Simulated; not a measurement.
# How the vibrations of BN change with volume

Theory: DFT PBE+D3(BJ), scalar-relativistic, plane waves, PAW. Settings: 420 eV plane-wave cutoff, Γ-centred 12×12×12 mesh, fixed occupations. No spin polarisation. Phonons by linear response, acoustic sum rule imposed.

Relaxed structure:
Space group R3m:H (No. 160). a = 2.506 Å, b = 2.506 Å, c = 9.879 Å, α = 90.00°, β = 90.00°, γ = 120.00°
```
atom site symmetry x y z
   B    3a        3m  0.6667  0.3333  0.3329
   N    3a        3m  0.0000  0.0000  0.3327
```

Cells at 0.98 and 1.02 times the equilibrium volume were relaxed in shape and atoms as far as symmetry leaves them free; γ = −d ln ν / d ln V, modes matched by rank.

Question: Give the optical frequencies at Γ without the LO field (cm⁻¹) at the three volumes and the mode Grüneisen parameters.

Answer:
```csv
0.98 V,V,1.02 V,γ,degeneracy
744,748,751,-0.25,1
1359,1356,1353,0.12,2
```

Question: What pressures hold the two strained cells, and what bulk modulus follows?

Answer: 0.62 GPa at 0.98 V and -0.49 GPa at 1.02 V, so B = −dP/d ln V ≈ 28 GPa.

Question: How does the gap respond?

Answer: It is 4.19, 4.23 and 4.26 eV at 0.98, 1 and 1.02 V: dE_g/d ln V = 1.9 eV.

Question: And the dielectric constants (a third of the trace)?

Answer: ε∞: 4.17, 4.10, 4.03; ε0: 5.5, 5.4, 5.3, in order of rising volume.

This form isn't the usual stable structure of the compound.

Wall-clock times, where recorded: PBE+D3(BJ) cell relaxation (2 atoms), 19 s on one thread of AMD EPYC 9R45 (Zen 5); PBE+D3(BJ) fixed-volume relaxation (2 runs, 2 atoms), 40 to 42 s each on one thread of AMD EPYC 7R43 (Zen 3); PBE+D3(BJ) phonon run (3 runs), 65 to 68 s each on one thread of AMD EPYC 7R43 (Zen 3). The times give a sense of scale, and aren't a controlled comparison. The hosts were shared, so the times are rough. The program was a development build.
